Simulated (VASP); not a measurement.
Wanted: the native input for a VASP 6.6.1 run.

```
Task                   : relaxation of cell and atoms
Functional             : BLYP
Dispersion             : D4
Potentials or basis    : VASP PAW PBE potentials, release 64 (Cd, Ca_sv)
Cutoff                 : 600 eV
k mesh                 : 7 × 7 × 7
Occupations            : fermi-dirac, width 0.05 eV
Spin                   : no spin polarisation
Further INCAR settings : ALGO = Normal; EDIFF = 1e-06; IBRION = 2; EDIFFG = -0.01; NSW = 60; ISIF = 3
```

The structure of CaCd lies in POSCAR:

```
CaCd
1.0
    3.8092603100      0.0000000000      0.0000000000
    0.0000000000      3.8092603100      0.0000000000
    0.0000000000      0.0000000000      3.8092603100
Cd Ca
1 1
Direct
    0.5000000000      0.5000000000      0.5000000000
    0.0000000000      0.0000000000      0.0000000000
```

The cell comes from a database or a generator and needn't be the stable form of this composition.

The input as run:

INCAR

```
SYSTEM = CaCd
PREC = Accurate
ENCUT = 600
EDIFF = 1E-6
ISMEAR = -1
SIGMA = 0.05
LREAL = .False.
LASPH = .True.
NELM = 80
ALGO = Normal
ISIF = 3
LWAVE = .False.
LCHARG = .False.
GGA = B5
ALDAX = 1.0
AGGAX = 1.0
AGGAC = 1.0
ALDAC = 0.0
IVDW = 13
VDW_S6 = 1.0
VDW_S8 = 2.34076671
VDW_A1 = 0.44488865
VDW_A2 = 4.0933009
IBRION = 2
NSW = 60
EDIFFG = -0.01
```

KPOINTS

```
Automatic mesh
0
Gamma
  7 7 7
  0 0 0
```

Potentials or basis: VASP PAW PBE potentials, release 64 (Cd, Ca_sv).

Launch:

```sh
$ cat potpaw_PBE.64/Cd/POTCAR potpaw_PBE.64/Ca_sv/POTCAR > POTCAR
$ mpirun -np 1 vasp_std > vasp.out
```

Results of the run:

The relaxed volume is 27.83 Å³/atom. The relaxed cell is a = 3.818 Å, b = 3.818 Å, c = 3.818 Å, α = 90.00°, β = 90.00°, γ = 90.00° and the space group after relaxing (to 0.05 Å) is Pm-3m (No. 221). The energy gained by relaxing is 0.2 meV/atom and the ionic steps are 2. The pressure after relaxing is 0.0 GPa, the band gap on the k mesh is none (metal or under the smearing width) and the dispersion energy per atom is -0.383 eV.

Caveat: the PAW data sets were made with another functional, which shifts forces and pressure a little; pairwise dispersion overbinds metals, which lowers pressure and volume.

Run time: 33 s on 1 thread of Intel(R) Xeon(R) Platinum 8559C (Emerald Rapids), on a shared host, peak memory 0.17 GiB.
